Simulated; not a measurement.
Runs of the program on CuO. The structure is orthorhombic, space group Cccm (No. 66). Conventional cell: a = 3.982 Å, b = 4.307 Å, c = 5.156 Å, α = 90.00°, β = 90.00°, γ = 90.00°. Cu (site symmetry 2/m) is surrounded by 4 O at 1.95 Å. O (site symmetry 222) has 4 Cu at 1.95 Å as nearest neighbours. Measurements of this composition are mostly on another form, of space group No. 15.

```tsv
task	level	potentials or basis	U	cutoff (eV)	basis error allowed	gap on the mesh (eV)	pressure (GPa)
density of states	PBEsol+U	all-electron LAPW, scalar-relativistic	Cu d U = 4 eV	406	0.002 eV/atom	none	-3.9
density of states	PBEsol+U	all-electron LAPW, scalar-relativistic	Cu d U = 6 eV	406	0.002 eV/atom	none	(a)
density of states	PBEsol	all-electron PAW datasets made for the crystal	-	480	-	none	-6.0
band structure	r2SCAN	all-electron LAPW, scalar-relativistic	-	406	0.002 eV/atom	-	-4.9
density of states	PBEsol+U	all-electron LAPW, scalar-relativistic	Cu d U = 8 eV	406	0.002 eV/atom	none	-1.2
single point	PBEsol	all-electron LAPW, scalar-relativistic	-	439	0.001 eV/atom	none	-6.0
density of states	PBEsol	all-electron LAPW, scalar-relativistic	-	406	0.002 eV/atom	none	-6.0
phonons	PBEsol	all-electron LAPW, scalar-relativistic	-	433	0.002 eV/atom	none	-
```

Alike in all rows: no spin polarisation; cell as given; k mesh 9 × 9 × 5; smearing fermi-dirac 0.05 eV.

Q: Fill in the values left out.

A: (a) -2.7.

Caveats: the run has no spin polarisation; semilocal functionals often make such compounds metallic where correlation or magnetic order opens a gap, which also shifts bond lengths (some runs); U is the effective U less J, on atomic orbitals that reach past the spheres (some runs); U without spin polarisation on a metal has little footing (some runs); the program warned that the printed levels may be off, so bands, gaps and densities of states are rough (some runs); a metal's response needs a denser mesh (some runs).

A k mesh can miss the band edges.

A gap of «none» marks a metal or a gap under the smearing width.

Not every run made on this cell is shown here.

Time and hardware: 8 timed runs behind this took 6 s to 1.7 min of wall time each (median 24 s), on 2 threads of various AMD EPYC, Arm Neoverse and Intel Xeon processors. Among them: PBEsol single point (4 atoms), 30 s; r2SCAN band structure (4 atoms), 35 s; PBEsol phonon run, 1.7 min. Launch command: `dft run input.yaml --threads 2 --pin off --max-ram 8192MiB --backend cpu --events-out ev --progress --plain --runs-dir out`. Each time covers all that its run computed. The hosts were shared with other jobs. The program was a development build.
